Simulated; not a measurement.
# Y, hcp: geometry optimisation

These are results of DFT, RPBE, plane waves (420 eV) with PAW, scalar-relativistic, not measurements. The PAW files were generated under PBE, with cores re-solved for the functional.

k-point mesh 10×10×6, Fermi-Dirac smearing 0.05 eV, starting moments 1.00 ×2 μB. Cell and atoms relax.

Starting structure:

```
CELL_PARAMETERS angstrom
3.64740 0.00000 0.00000
-1.82370 3.15874 0.00000
0.00000 0.00000 5.73060
ATOMIC_POSITIONS crystal
Y 0.33333 0.66667 0.25000
Y 0.66667 0.33333 0.75000
```

The pressure at the start is 1.3 GPa. By how much does the volume change?

From 33.01 to 34.09 Å³ per atom, 3.3 %. The final cell has a = 3.701 Å, c = 5.747 Å (c/a = 1.553).

How much energy does the relaxation gain?

4.9 meV per atom.

Which magnetic state does it end in?

non-magnetic.

The RPBE relaxation behind this (2 atoms in its input) took 10 s of wall time on 4 threads (processor not recorded). The program was a development build.
